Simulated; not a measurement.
**MgZnO2: the effect of functional**

MgZnO2:

```
Zn Mg O
1.0
     1.52181    0.87862    4.94647
    -1.52181    0.87862    4.94647
     0.00000   -1.75724    4.94647
Zn Mg O
1 1 2
Direct
  0.50000 0.50000 0.50000
  0.00000 0.00000 0.00000
  0.74709 0.74709 0.74709
  0.25291 0.25291 0.25291
```

The cell comes from a database or a generator and needn't be the stable form of this composition.

Alike in all runs:

```yaml
Program: an electronic-structure code
Task: band structure
Potentials_or_basis: all-electron LAPW, scalar-relativistic
Cutoff: 320 eV (chosen from the basis error)
Basis_error_allowed: 0.002 eV/atom
k_mesh: 10 × 10 × 10
Occupations: fermi-dirac, width 0.05 eV
Spin: no spin polarisation
```

One run gave: gap on the mesh 2.35 eV; pressure -12.6 GPa; largest force 0.29 eV/Å. Which functional did it use?
A. LDA
B. PBEsol
C. r2SCAN

A.

```tsv
functional	gap on the mesh (eV)	pressure (GPa)	largest force (eV/Å)
LDA	2.35	-12.6	0.29
PBEsol	2.32	-6.5	0.24
r2SCAN	3.10	-7.2	0.21
```

A k mesh can miss the band edges.

Runs at the PBE level aren't shown here.

Wall time of the runs with 4 atoms in the input: LDA band structure, 38 s; PBEsol band structure, 42 s; r2SCAN band structure, 45 s. They ran on 2 threads of AMD EPYC 7R43 (Zen 3). The times give a sense of scale, and aren't a controlled comparison. The hosts were shared, and the program was a development build.
